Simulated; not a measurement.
A 4-atom cell of MgGeP2 (P-4m2) from a materials database, relaxed with r2SCAN, was run in a PAW code under altered settings. All numbers are computed, without spin polarisation but where a row says otherwise.

```yaml
crystal:
  lattice:
    - [3.85164, 0.00000, 0.00000]
    - [0.00000, 3.85164, 0.00000]
    - [0.00000, 0.00000, 5.92178]
  atoms:
    - { symbol: Mg, position: [0.00000, 0.00000, 0.00000] }
    - { symbol: Ge, position: [0.50000, 0.50000, 0.50000] }
    - { symbol: P, position: [0.00000, 0.50000, 0.26926] }
    - { symbol: P, position: [0.50000, 0.00000, 0.73074] }
```

The base run's other keys:
```yaml
kpoints:
  mp_grid: { grid: [4, 4, 2] }
hamiltonian:
  xc: hse06
scf:
  occupations: { method: fixed }
  n_extra_bands: 5
```

It takes 18 iterations with 1755 plane waves at 420 eV and 12 k points, and leaves a mean stress of +0.03 GPa. The gap over this mesh is 1.052 eV. It ran on 4 threads of Arm Neoverse N1, on a shared host.

Outcomes, with energy and stress as changes against the base:
```tsv
setting	outcome	ΔF (meV/atom)	Δ mean stress (GPa)	gap on the mesh (eV)	iterations	wall time
PBE hybrid, exx coeff 0.2, omega 0.2078 1/Å	converged	–	+0.4	0.892	16	18 s
PBE hybrid, exx coeff 0.1, omega 0.5 1/Å	converged	–	+1.4	0.413	14	18 s
PBE hybrid, exx coeff 0.35, omega 0.2078 1/Å	converged	–	-0.7	1.382	22	22 s
PBE hybrid, exx coeff -0.2, omega 0.2078 1/Å	refused	–	–	–	–	0.04 s
scf.convergence.dr2_threshold: 0.0001	converged, warned	0.0	0.0	1.052	18	19 s
```
A dash marks a value that wasn't obtained or can't be compared. Stress is positive in compression. The base took 19 s. The base's mesh is coarse for a hybrid, so its own values aren't converged.

- PBE hybrid, exx coeff 0.2, omega 0.2078 1/Å. That is 20 % exact exchange, screened with ω = 0.2078 1/Å, against HSE06's 25 % screened at 0.208 1/Å. The mean stress moves by +0.4 GPa and the gap on the mesh by -0.160 eV (to 0.892). Totals of different functionals aren't comparable.
- PBE hybrid, exx coeff 0.1, omega 0.5 1/Å. That is 10 % exact exchange, screened with ω = 0.5 1/Å, against HSE06's 25 % screened at 0.208 1/Å. The mean stress moves by +1.4 GPa and the gap on the mesh by -0.640 eV (to 0.413). Totals of different functionals aren't comparable.
- PBE hybrid, exx coeff 0.35, omega 0.2078 1/Å. That is 35 % exact exchange, screened with ω = 0.2078 1/Å, against HSE06's 25 % screened at 0.208 1/Å. The mean stress moves by -0.7 GPa and the gap on the mesh by +0.330 eV (to 1.382). Totals of different functionals aren't comparable.
- PBE hybrid, exx coeff -0.2, omega 0.2078 1/Å. The program doesn't start. Error: invalid value for `hamiltonian.xc.exx.coeff`: must be finite and in (0, 1]; got -0.2
- scf.convergence.dr2_threshold: 0.0001. It converges in 18 iterations, as the base does. Even so loose a threshold leaves the results unchanged here, which can't be counted on. Warned: force scf threshold loose.

Within 1 meV an atom, 0.1 GPa and 0.005 eV of the base stay: scf.convergence.dr2_threshold: 0.0001.

Spin-orbit coupling is left out.

The meshes of the hybrids are coarse, so their gaps aren't converged to the digits shown.
